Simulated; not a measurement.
Method: DFT PBE, scalar-relativistic, plane waves, PAW.

Plane waves to 420 eV, a k mesh through Γ of 10×10×10 on the computed 4-atom cell and Gaussian smearing (0.10 eV); no spin polarisation.

Structure with the computed forces (eV/Å) in the last three columns:

```xyz
4
Lattice="4.1867 -0.0484 0.0117 -0.0484 4.1168 -0.1293 0.0117 -0.1293 4.2517" Properties=species:S:1:pos:R:3:forces:R:3 pbc="T T T" pressure_GPa=10.96
Zr    2.0872    2.0495   -0.0674   -0.0190   -0.1930   -0.0140
Zr    2.0774   -0.1006    2.1021    0.1770    0.2270    0.1820
Zr   -0.0024    1.9902    2.0724   -0.2330   -0.0540   -0.0270
Cu   -0.0122   -0.0001    0.0270    0.0750    0.0190   -0.1420
```

Stress tensor (GPa, compression positive):

```
10.85  1.14 -0.35
 1.14 11.72  2.75
-0.35  2.75 10.30
```

The PBE single point behind this (4 atoms in its input) took 46 s on one thread (processor not recorded). The program was a development build.
